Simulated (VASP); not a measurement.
# RbCl (Pm-3m) in VASP: further runs

The runs below take RbCl through band structure, Berry-phase polarisation, with SCAN, TPSS, RPBE+D3(BJ), r2SCAN0+D4, BLYP+D3.

Everything below comes from runs of VASP 6.6.1. Logs are shortened: lines on timing, memory, paths and dates and some standing lists are left out, and cuts for length are marked.

## Step 1: Starting point

It takes space group Pm-3m (No. 221, cubic). The conventional cell has a = 3.936 Å, b = 3.936 Å, c = 3.936 Å, α = 90.00°, β = 90.00°, γ = 90.00°. Around Rb (site symmetry m-3m) lie 8 Cl at 3.41 Å. Around Cl (site symmetry m-3m) lie 8 Rb at 3.41 Å.

Measurements of this composition are mostly on another form, of space group No. 225.

## Step 2: Band structure, SCAN

Input file INCAR:

```
SYSTEM = RbCl
  PREC = Accurate
  ENCUT = 520
  EDIFF = 1E-6
  ISMEAR = -1
  SIGMA = 0.05
  LREAL = .False.
  LASPH = .True.
  NELM = 60
  ALGO = Normal
  ISIF = 2
  LWAVE = .False.
  LCHARG = .False.
  METAGGA = SCAN
  LMIXTAU = .True.
  NBANDS = 15
```

Input file KPOINTS:

```
Automatic mesh
0
Gamma
  7 7 7
  0 0 0
```

Input file POSCAR:

```
RbCl
1.0
    3.9359705100      0.0000000000      0.0000000000
    0.0000000000      3.9359705100      0.0000000000
    0.0000000000      0.0000000000      3.9359705100
Rb Cl
1 1
Direct
    0.0000000000      0.0000000000      0.0000000000
    0.5000000000      0.5000000000      0.5000000000
```

Input file KPOINTS_OPT:

```
path GXMGRX,MR
20
line-mode
reciprocal
 0.0000000000  0.0000000000  0.0000000000  G
 0.0000000000  0.5000000000  0.0000000000  X

 0.0000000000  0.5000000000  0.0000000000  X
 0.5000000000  0.5000000000  0.0000000000  M

 0.5000000000  0.5000000000  0.0000000000  M
 0.0000000000  0.0000000000  0.0000000000  G

 0.0000000000  0.0000000000  0.0000000000  G
 0.5000000000  0.5000000000  0.5000000000  R

 0.5000000000  0.5000000000  0.5000000000  R
 0.0000000000  0.5000000000  0.0000000000  X

 0.5000000000  0.5000000000  0.0000000000  M
 0.5000000000  0.5000000000  0.5000000000  R
```

Potentials or basis: VASP PAW PBE potentials, release 64 (Rb_sv, Cl).

On the command line:

```sh
$ cat potpaw_PBE.64/Rb_sv/POTCAR potpaw_PBE.64/Cl/POTCAR > POTCAR
$ mpirun -np 1 vasp_std > vasp.out
```

OUTCAR:

```text
SYSTEM = RbCl
   PREC = Accurate
   ENCUT = 520
   EDIFF = 1E-6
   ISMEAR = -1
   LREAL = .False.
   LASPH = .True.
   NELM = 60
   ISIF = 2
   METAGGA = SCAN

 ion  position               nearest neighbor table
   1  0.000  0.000  0.000-   2 3.41   2 3.41   2 3.41   2 3.41   2 3.41   2 3.41   2 3.41   2 3.41

   2  0.500  0.500  0.500-   1 3.41   1 3.41   1 3.41   1 3.41   1 3.41   1 3.41   1 3.41   1 3.41

  LATTYP: Found a simple cubic cell.
 ALAT       =     3.9359705100

  Lattice vectors:

 A1 = (   3.9359705100,   0.0000000000,   0.0000000000)
 A2 = (   0.0000000000,   3.9359705100,   0.0000000000)
 A3 = (   0.0000000000,   0.0000000000,   3.9359705100)

Analysis of symmetry for initial positions (statically):
=====================================================================
 Subroutine PRICEL returns:
 Original cell was already a primitive cell.

 Routine SETGRP: Setting up the symmetry group for a
 simple cubic supercell.

 Subroutine GETGRP returns: Found 48 space group operations
 (whereof 48 operations were pure point group operations)
 out of a pool of 48 trial point group operations.

The static configuration has the point symmetry O_h .

Analysis of symmetry for dynamics (positions and initial velocities):
=====================================================================
 Subroutine PRICEL returns:
 Original cell was already a primitive cell.

 Routine SETGRP: Setting up the symmetry group for a
 simple cubic supercell.

 Subroutine GETGRP returns: Found 48 space group operations
 (whereof 48 operations were pure point group operations)
 out of a pool of 48 trial point group operations.

The dynamic configuration has the point symmetry O_h .

 Subroutine INISYM returns: Found 48 space group operations
 (whereof 48 operations are pure point group operations),
 and found     1 'primitive' translations

----------------------------------------------------------------------------------------

                                     Primitive cell

  volume of cell :      60.9755

  direct lattice vectors                    reciprocal lattice vectors
     3.935970510  0.000000000  0.000000000     0.254066944  0.000000000  0.000000000
     0.000000000  3.935970510  0.000000000     0.000000000  0.254066944  0.000000000
     0.000000000  0.000000000  3.935970510     0.000000000  0.000000000  0.254066944

  length of vectors
     3.935970510  3.935970510  3.935970510     0.254066944  0.254066944  0.254066944

  position of ions in fractional coordinates (direct lattice)
     0.000000000  0.000000000  0.000000000
     0.500000000  0.500000000  0.500000000

  ion indices of the primitive-cell ions
   primitive index   ion index
                 1           1
                 2           2

----------------------------------------------------------------------------------------

 KPOINTS: Automatic mesh

Automatic generation of k-mesh.
 Grid dimensions read from file:
 generate k-points for:    7    7    7

 Generating k-lattice:

  Cartesian coordinates                     Fractional coordinates (reciprocal lattice)
     0.036295278  0.000000000  0.000000000     0.142857143  0.000000000  0.000000000
     0.000000000  0.036295278  0.000000000     0.000000000  0.142857143  0.000000000
     0.000000000  0.000000000  0.036295278     0.000000000  0.000000000  0.142857143

  Length of vectors
     0.036295278  0.036295278  0.036295278

  Shift w.r.t. Gamma in fractional coordinates (k-lattice)
     0.000000000  0.000000000  0.000000000

 Subroutine IBZKPT returns following result:
 ===========================================

 Found     20 irreducible k-points:

 Following reciprocal coordinates:
            Coordinates               Weight
  0.000000  0.000000  0.000000      1.000000
  0.142857  0.000000  0.000000      6.000000
  0.285714  0.000000  0.000000      6.000000
  0.428571  0.000000  0.000000      6.000000
  0.142857  0.142857  0.000000     12.000000
  0.285714  0.142857  0.000000     24.000000
[... 12 lines left out ...]
  0.428571  0.428571  0.285714     24.000000
  0.428571  0.428571  0.428571      8.000000
   k-points           NKPTS =     20   k-points in BZ     NKDIM =     20   number of bands    NBANDS=     15
   number of dos      NEDOS =    301   number of ions     NIONS =      2
   total plane-waves  NPLWV =  27000
   dimension x,y,z NGX =    30 NGY =   30 NGZ =   30
   dimension x,y,z NGXF=    60 NGYF=   60 NGZF=   60
   ions per type =               1   1
   NGX,Y,Z   is equivalent  to a cutoff of  12.67, 12.67, 12.67 a.u.
   NGXF,Y,Z  is equivalent  to a cutoff of  25.34, 25.34, 25.34 a.u.
 SYSTEM =  RbCl
   PREC   = accura    normal or accurate (medium, high low for compatibility)
   ISTART =      0    job   : 0-new  1-cont  2-samecut
   ICHARG =      2    charge: 1-file 2-atom 10-const
   ISPIN  =      1    spin polarized calculation?
   LNONCOLLINEAR =      F non collinear calculations
   LSORBIT =      F    spin-orbit coupling
   LASPH  =      T    aspherical Exc in radial PAW
   ENCUT  =  520.0 eV  38.22 Ry    6.18 a.u.   7.32  7.32  7.32*2*pi/ulx,y,z
   NELM   =     60;   NELMIN=  2; NELMDL= -5     # of ELM steps
   EDIFF  = 0.1E-05   stopping-criterion for ELM
   LREAL  =      F    real-space projection
   EDIFFG = 0.1E-04   stopping-criterion for IOM
   NSW    =      0    number of steps for IOM
   IBRION =     -1    ionic relax: 0-MD 1-quasi-New 2-CG
   NFREE  =      0    steps in history (QN), initial steepest desc. (CG)
   ISIF   =      2    stress and relaxation
   ISYM   =      2    0-nonsym 1-usesym 2-fastsym
   POTIM  = 0.5000    time-step for ionic-motion
   TEBEG  =    0.0;   TEEND  =   0.0 temperature during run
   PSTRESS=    0.0 pullay stress
   NELECT =      16.0000    total number of electrons
   NUPDOWN=      -1.0000    fix difference up-down
   EMIN   =  10.00;   EMAX   =-10.00  energy-range for DOS
   EFERMI =   0.00;   METHOD = LEGACY
   ISMEAR =    -1;   SIGMA  =   0.05  broadening in eV -4-tet -1-fermi 0-gaus
   EFERMI_NEDOS =   21; number of points for ismear=-14 and -15
   IALGO  =     38    algorithm
   IMIX   =      4    mixing-type and parameters
     AMIX     =   0.40;   BMIX     =  1.00
     AMIX_MAG =   1.60;   BMIX_MAG =  1.00
  volume/ion in A,a.u.               =      30.49       205.74
  Fermi-wavevector in a.u.,A,eV,Ry     =   1.048085  1.980593 14.945745  1.098481
  Thomas-Fermi vector in A             =   2.182992
   LORBIT       =      0    0 simple, 1 ext, 2 COOP (PROOUT), +10 PAW based schemes
   METAGGA = SCAN    functional components
   LHFCALC =     F    Hartree Fock is set to
   AEXX    =    0.0000 exact exchange contribution
   IVDW    =     0    specifies the selected vdW correction
   LEPSILON=     F    determine dielectric tensor
   LRPA    =     F    only Hartree local field effects (RPA)
 non-spin polarized calculation
  energy-cutoff  :      520.00
  volume of cell :       60.98
 maximum number of plane-waves:      1659
 NGX is ok and might be reduce to    30
   NGX = 15   NGY = 15   NGZ = 15

 number of electron      15.9999996 magnetization

 Free energy of the ion-electron system (eV)
  ---------------------------------------------------
  ext. energy  EPLUGINS =         0.00000000
  ---------------------------------------------------
  free energy    TOTEN  =       -33.01152569 eV

  energy without entropy =      -33.01152569  energy(sigma->0) =      -33.01152569

 E-fermi :  -0.0070     XC(G=0):  -8.6355

 val. band max:       -1.1962601349   @ k =   0.4286   0.4286   0.0000
 cond. band min:       4.5420619458   @ k =   0.0000   0.0000   0.0000
 fundamental gap:      5.7383220807
 Fermi energy:        -0.0069739226

 k-point     1 :       0.0000    0.0000    0.0000
  band No.  band energies     occupation
      1     -26.5574      2.00000
      2     -14.1555      2.00000
      3      -9.8625      2.00000
      4      -9.8625      2.00000
      5      -9.8625      2.00000
      6      -1.2702      2.00000
      7      -1.2702      2.00000
      8      -1.2702      2.00000
      9       4.5421      0.00000
     10       5.6132      0.00000
     11       5.6132      0.00000
     12      10.6721      0.00000
     13      10.6721      0.00000
     14      10.6721      0.00000
     15      13.5555      0.00000

 k-point     2 :       0.1429    0.0000    0.0000
  band No.  band energies     occupation
      1     -26.5506      2.00000
      2     -14.1576      2.00000
      3      -9.9083      2.00000
      4      -9.8496      2.00000
      5      -9.8496      2.00000
      6      -1.5932      2.00000
      7      -1.2892      2.00000
      8      -1.2892      2.00000
      9       5.0271      0.00000
     10       5.7821      0.00000
     11       6.0765      0.00000
     12      10.5314      0.00000
     13      10.5314      0.00000
     14      10.8070      0.00000
     15      12.4913      0.00000

 k-point     3 :       0.2857    0.0000    0.0000
  band No.  band energies     occupation
      1     -26.5353      2.00000
      2     -14.1646      2.00000
      3     -10.0016      2.00000
      4      -9.8203      2.00000
      5      -9.8203      2.00000
      6      -2.2060      2.00000
      7      -1.3333      2.00000
      8      -1.3333      2.00000
      9       6.1616      0.00000
     10       6.2599      0.00000
     11       7.1510      0.00000
     12      10.3445      0.00000
     13      10.3445      0.00000
     14      10.8146      0.00000
     15      11.1687      0.00000

 k-point     4 :       0.4286    0.0000    0.0000
  band No.  band energies     occupation
      1     -26.5230      2.00000
      2     -14.1724      2.00000
      3     -10.0671      2.00000
      4      -9.7964      2.00000
      5      -9.7964      2.00000
      6      -2.6256      2.00000
      7      -1.3700      2.00000
      8      -1.3700      2.00000
      9       6.8630      0.00000
     10       7.3699      0.00000
     11       7.9030      0.00000
     12       9.5429      0.00000
     13      10.3371      0.00000
     14      10.3371      0.00000
     15      11.5609      0.00000
[... 235 lines left out ...]
 k-point    18 :       0.4286    0.2857    0.2857
  band No.  band energies     occupation
      1     -26.4835      2.00000
      2     -13.9586      2.00000
      3     -10.2032      2.00000
      4     -10.0739      2.00000
      5     -10.0414      2.00000
      6      -2.2148      2.00000
      7      -2.0249      2.00000
      8      -1.7891      2.00000
      9       7.5175      0.00000
     10       7.8738      0.00000
     11       8.0885      0.00000
     12       9.1087      0.00000
     13       9.4586      0.00000
     14       9.6581      0.00000
     15      13.3363      0.00000

 k-point    19 :       0.4286    0.4286    0.2857
  band No.  band energies     occupation
      1     -26.4727      2.00000
      2     -13.9043      2.00000
      3     -10.2133      2.00000
      4     -10.2067      2.00000
      5     -10.0279      2.00000
      6      -2.2270      2.00000
      7      -2.2166      2.00000
      8      -1.9411      2.00000
      9       7.4523      0.00000
     10       8.0692      0.00000
     11       8.5737      0.00000
     12       8.8014      0.00000
     13      10.0286      0.00000
     14      10.1326      0.00000
     15      13.2722      0.00000

 k-point    20 :       0.4286    0.4286    0.4286
  band No.  band energies     occupation
      1     -26.4620      2.00000
      2     -13.8600      2.00000
      3     -10.1806      2.00000
      4     -10.1713      2.00000
      5     -10.1713      2.00000
      6      -2.3379      2.00000
      7      -2.3379      2.00000
      8      -2.2722      2.00000
      9       8.4016      0.00000
     10       8.8704      0.00000
     11       8.8704      0.00000
     12       9.5060      0.00000
     13       9.5207      0.00000
     14       9.5207      0.00000
     15      13.2348      0.00000

------------------------ aborting loop because EDIFF is reached ----------------------------------------

  FORCE on cell =-STRESS in cart. coord.  units (eV):
  Direction    XX          YY          ZZ          XY          YZ          ZX
  --------------------------------------------------------------------------------------
  -------------------------------------------------------------------------------------
  Total       -0.1396536     -0.1396536     -0.1396536      0.0000000      0.0000000     -0.0000000
  in kB       -3.6695021     -3.6695021     -3.6695021      0.0000000      0.0000000     -0.0000000
  external PRESSURE =      -3.6695021 kB  Pullay stress =       0.0000000 kB

 VOLUME and BASIS-vectors are now :
 -----------------------------------------------------------------------------
  energy-cutoff  :      520.00
  volume of cell :       60.98
      direct lattice vectors                 reciprocal lattice vectors
     3.935970510  0.000000000  0.000000000     0.254066944  0.000000000  0.000000000
     0.000000000  3.935970510  0.000000000     0.000000000  0.254066944  0.000000000
     0.000000000  0.000000000  3.935970510     0.000000000  0.000000000  0.254066944

 POSITION                                       TOTAL-FORCE (eV/Angst)
 -----------------------------------------------------------------------------------
      0.00000      0.00000      0.00000         0.000000      0.000000      0.000000
      1.96799      1.96799      1.96799         0.000000      0.000000      0.000000
 -----------------------------------------------------------------------------------
    total drift:                                0.000000      0.000000     -0.000000

  FREE ENERGIE OF THE ION-ELECTRON SYSTEM (eV)
  ---------------------------------------------------
  free  energy   TOTEN  =       -33.0115256948 eV

  energy  without entropy=      -33.0115256948  energy(sigma->0) =      -33.01152569
```

Run time: 2.1 min. Hardware: 1 thread of Intel Xeon 6975P-C (Granite Rapids), shared host; peak memory 0.18 GiB.

What came out:

* Free energy: -33.0115 eV
* Pressure: -0.4 GPa
* Band gap on the k mesh: 5.74 eV, indirect (least direct gap 5.81 eV)
* Band gap along the path: 5.72 eV, indirect (least direct gap 5.81 eV)

Levels at the corners of the path, in eV from the valence-band top:
| point | band 5 | band 6 | band 7 | band 8 | band 9 | band 10 | band 11 | band 12 |
| --- | --- | --- | --- | --- | --- | --- | --- | --- |
| Γ | -8.69 | -0.09 | -0.09 | -0.09 | 5.72 | 6.79 | 6.79 | 11.85 |
| X | -8.62 | -1.51 | -0.20 | -0.20 | 8.17 | 8.87 | 9.06 | 10.50 |
| X | -8.62 | -1.51 | -0.20 | -0.20 | 8.17 | 8.87 | 9.06 | 10.50 |
| M | -8.57 | -0.85 | -0.85 | 0.00 | 6.84 | 7.64 | 9.62 | 9.62 |
| M | -8.57 | -0.85 | -0.85 | 0.00 | 6.84 | 7.64 | 9.62 | 9.62 |
| Γ | -8.69 | -0.09 | -0.09 | -0.09 | 5.72 | 6.79 | 6.79 | 11.85 |
| Γ | -8.69 | -0.09 | -0.09 | -0.09 | 5.72 | 6.79 | 6.79 | 11.85 |
| R | -9.01 | -1.22 | -1.22 | -1.22 | 10.37 | 10.37 | 10.37 | 10.55 |
| R | -9.01 | -1.22 | -1.22 | -1.22 | 10.37 | 10.37 | 10.37 | 10.55 |
| X | -8.62 | -1.51 | -0.20 | -0.20 | 8.17 | 8.87 | 9.06 | 10.50 |
| M | -8.57 | -0.85 | -0.85 | 0.00 | 6.84 | 7.64 | 9.62 | 9.62 |
| R | -9.01 | -1.22 | -1.22 | -1.22 | 10.37 | 10.37 | 10.37 | 10.55 |

Caveat: the PAW data sets were made with another functional, which shifts forces and pressure a little.

## Step 3: Band structure, TPSS

INCAR, as its differences from that of step 2:

```diff
@@ -13,3 +13,3 @@
   LCHARG = .False.
-  METAGGA = SCAN
+  METAGGA = TPSS
   LMIXTAU = .True.
```

KPOINTS is that of step 2.

POSCAR is that of step 2.

KPOINTS_OPT is that of step 2.

Potentials or basis: VASP PAW PBE potentials, release 64 (Rb_sv, Cl).

On the command line:

```sh
$ cat potpaw_PBE.64/Rb_sv/POTCAR potpaw_PBE.64/Cl/POTCAR > POTCAR
$ mpirun -np 1 vasp_std > vasp.out
```

It took 2 min on 1 thread of Intel Xeon 6975P-C (Granite Rapids), shared host; peak memory 0.18 GiB.

Results (log left out):

```
Free energy             : -20.8722 eV
Pressure                : 0.8 GPa
Band gap on the k mesh  : 5.37 eV, indirect (least direct gap 5.44 eV)
Band gap along the path : 5.35 eV, indirect (least direct gap 5.44 eV)
```

Levels at the corners of the path, in eV from the valence-band top:
| point | band 5 | band 6 | band 7 | band 8 | band 9 | band 10 | band 11 | band 12 |
| --- | --- | --- | --- | --- | --- | --- | --- | --- |
| Γ | -8.52 | -0.09 | -0.09 | -0.09 | 5.35 | 6.51 | 6.51 | 11.31 |
| X | -8.45 | -1.50 | -0.20 | -0.20 | 7.88 | 8.50 | 8.66 | 10.10 |
| X | -8.45 | -1.50 | -0.20 | -0.20 | 7.88 | 8.50 | 8.66 | 10.10 |
| M | -8.40 | -0.84 | -0.84 | 0.00 | 6.53 | 7.24 | 9.17 | 9.17 |
| M | -8.40 | -0.84 | -0.84 | 0.00 | 6.53 | 7.24 | 9.17 | 9.17 |
| Γ | -8.52 | -0.09 | -0.09 | -0.09 | 5.35 | 6.51 | 6.51 | 11.31 |
| Γ | -8.52 | -0.09 | -0.09 | -0.09 | 5.35 | 6.51 | 6.51 | 11.31 |
| R | -8.83 | -1.21 | -1.21 | -1.21 | 9.99 | 9.99 | 9.99 | 10.07 |
| R | -8.83 | -1.21 | -1.21 | -1.21 | 9.99 | 9.99 | 9.99 | 10.07 |
| X | -8.45 | -1.50 | -0.20 | -0.20 | 7.88 | 8.50 | 8.66 | 10.10 |
| M | -8.40 | -0.84 | -0.84 | 0.00 | 6.53 | 7.24 | 9.17 | 9.17 |
| R | -8.83 | -1.21 | -1.21 | -1.21 | 9.99 | 9.99 | 9.99 | 10.07 |

Caveat: the PAW data sets were made with another functional, which shifts forces and pressure a little.

[end of part 1 of 3]
